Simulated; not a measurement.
SnS:

```
Sn S
1.0
     2.07400   -5.74000    0.00000
     2.07400    5.74000    0.00000
     0.00000    0.00000    4.17700
Sn S
2 2
Direct
  0.12000 0.88000 0.75000
  0.88000 0.12000 0.25000
  0.34900 0.65100 0.75000
  0.65100 0.34900 0.25000
```

Measurements of this composition are mostly on another form, of space group No. 62.

Base run:

```yaml
Program: an electronic-structure code
Functional: HF
Potentials_or_basis: built-in PAW
Cutoff: "420 eV (not typed: the program's choice for these potentials)"
k_mesh: 4 × 4 × 4
Occupations: fermi-dirac, width 0.05 eV
Spin: no spin polarisation
```

Its results: band gap on the k mesh 5.68 eV, indirect (least direct gap 6.45 eV); pressure 2.7 GPa; largest force 1.178 eV/Å.

Question: The run is repeated on the same cell with these changes: functional from HF to PBEsol0. What comes out?

Answer: Band gap on the k mesh 1.81 eV, indirect (least direct gap 2.33 eV); pressure -5.0 GPa; largest force 0.779 eV/Å.

Caveats: the k mesh misses the band edges, so the gap on the mesh is wider than the one along the path; spin-orbit coupling is left out, which moves the levels of the heavy elements; the cell was measured hot, at 905 K; the PAW data sets come from PBE, with cores solved anew for the run's functional, which leaves a small shift of forces and pressure; the thresholds are loose for stress; forces of over 1 eV/Å show positions far from the minimum, so gaps and moduli don't describe the material at rest (some runs).

Wall time of the runs with 4 atoms in the input: PBEsol0 band structure, 17 min; HF band structure, 29 min. They ran on 2 threads of Intel Xeon at 2.5 GHz (Skylake/Cascade Lake). Launch command: `dft run input.yaml --threads 2 --pin off --max-ram 5632MiB --backend cpu --events-out ev --progress --plain --runs-dir out`. This isn't a like-for-like benchmark. The hosts were shared, so the times are rough. The program was a development build.
